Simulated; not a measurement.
# Pressure against volume: NbRh$_{3}$

Space group Pm-3m (No. 221). a = 3.857 Å, b = 3.857 Å, c = 3.857 Å, α = 90.00°, β = 90.00°, γ = 90.00°
| atom | site | symmetry | x | y | z |
| --- | --- | --- | --- | --- | --- |
| Nb | 1a | m-3m | 0.0000 | 0.0000 | 0.0000 |
| Rh | 3c | 4/mm.m | 0.0000 | 0.5000 | 0.5000 |

The runs use the primitive cell with vectors (3.857, 0.000, 0.000), (0.000, 3.857, 0.000), (0.000, 0.000, 3.857) Å, to which the k mesh refers.

The cell comes from COD entry 1539040, which wasn't checked; take it as a given geometry.

All numbers are computed: DFT, LDA, all-electron LAPW, scalar-relativistic; DFT, LDA, PAW with the program's default frozen-core files, scalar-relativistic.

For LAPW: a Γ-centred 9×9×9 k mesh, Fermi–Dirac smearing of 0.05 eV, basis error target 0.5 meV/atom, no spin polarisation. PAW takes a cutoff of 420 eV at this cell (files made with PBE, cores remade for this functional). The runs share mesh, smearing and spin set-up. Plane-wave (PAW) pressures include the program's estimate of the Pulay term.

The cell above is scaled evenly, with fractional coordinates and shape held.

```tsv
V/V(cell)	V (Å³/atom)	P, LAPW (GPa)	P, PAW (GPa)
0.9400	13.484	10.82	10.75
0.9600	13.771	?	?
0.9800	14.058	-2.46	-2.51
0.9900	14.201	-5.32	-5.37
1.0000	14.345	-8.01	-8.06
1.0100	14.488	-10.55	-10.59
1.0200	14.632	-12.94	-12.98
1.0400	14.918	-17.32	-17.35
1.0600	15.205	-21.19	-21.21
```

Question: Fill in the row V/V(cell) = 0.9600.

Answer: P, LAPW (GPa) = 3.79, P, PAW (GPa) = 3.73.

Question: What do Birch–Murnaghan fits to the pressures give?

Answer: LAPW: V0 = 13.94 Å³/atom, B0 = 300 GPa, B0′ = 4.8; PAW: V0 = 13.94 Å³/atom, B0 = 300 GPa, B0′ = 4.8.

PAW's V0 lies -0.02 % from the all-electron value and its B0 -0.1 %. Symmetry fixes shape and coordinates here, so this is the relaxed modulus.

Cost: 18 timed runs behind this (inputs of 4 atoms) needed 4.1 s to 2 min of wall time each (median 40 s), on one thread of Arm Neoverse V2. Launch command: `dft run input.yaml --threads 1 --pin off --max-ram 4096MiB --backend cpu --events-out ev --progress --plain --runs-dir out`. The hosts were shared, so the times are rough. The program was a development build.
